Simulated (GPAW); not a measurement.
A run of GPAW 26.7.0 is set up as follows.

The input run.py:

```python
from ase.calculators.mixing import SumCalculator
from ase.filters import FrechetCellFilter
from ase.io import read, write
from ase.optimize import BFGS
from dftd4.ase import DFTD4
from gpaw import GPAW, PW

atoms = read('Ti3AlC.xyz')

calc = GPAW(mode=PW(800),
            xc='PBE',
            kpts={'size': (5, 5, 5), 'gamma': True},
            occupations={'name': 'fermi-dirac', 'width': 0.05},
            nbands=41,
            convergence={'density': 1e-05, 'forces': 0.0001},
            maxiter=150,
            txt='gpaw.txt')
atoms.calc = SumCalculator([calc, DFTD4(method='pbe')])
opt = BFGS(FrechetCellFilter(atoms), trajectory='relax.traj', logfile='-')
done = opt.run(fmax=0.02, steps=60)
calc.write('gs.gpw')
write('result.traj', atoms)
print('Converged:', done)
print('Cell:', atoms.cell.cellpar().round(4))
print('Volume:', round(atoms.get_volume(), 4))
print(atoms.get_scaled_positions().round(5))
```

File Ti3AlC.xyz:

```xyz
5
Lattice="4.1699373300 0.0000000000 0.0000000000 0.0000000000 4.1699373300 0.0000000000 0.0000000000 0.0000000000 4.1699373300" Properties=species:S:1:pos:R:3 pbc="T T T"
Ti     0.0000000000      2.0849686650      2.0849686650
Ti     2.0849686650      0.0000000000      2.0849686650
Ti     2.0849686650      2.0849686650      0.0000000000
Al     0.0000000000      0.0000000000      0.0000000000
C      2.0849686650      2.0849686650      2.0849686650
```

Potentials or basis: GPAW PAW data sets (gpaw-data 1.2.1), pw.

The run is started by

```console
$ OMP_NUM_THREADS=1 python run.py
```

**Question.** Predict the relaxed cell.

**Answer.** a = 4.156 Å, b = 4.156 Å, c = 4.156 Å, α = 90.00°, β = 90.00°, γ = 90.00°.

**Question.** Estimate the band gap on the k mesh.

**Answer.** None (metal or under the smearing width).

**Question.** What does it give for the space group after relaxing (to 0.05 Å)?

**Answer.** Pm-3m (No. 221).

Final structure:
```
CELL_PARAMETERS angstrom
4.15556 0.00000 0.00000
0.00000 4.15556 0.00000
0.00000 0.00000 4.15556
ATOMIC_POSITIONS crystal
Ti 0.00000 0.50000 0.50000
Ti 0.50000 0.00000 0.50000
Ti 0.50000 0.50000 0.00000
Al 0.00000 0.00000 0.00000
C 0.50000 0.50000 0.50000
```

Caveat: the real-space grid changes only in steps as the cell moves.

Run time: the PBE+D4 cell relaxation behind this (5 atoms in its input) needed 75 s of wall time on one thread of Arm Neoverse V2. The host was shared, so the time is rough.
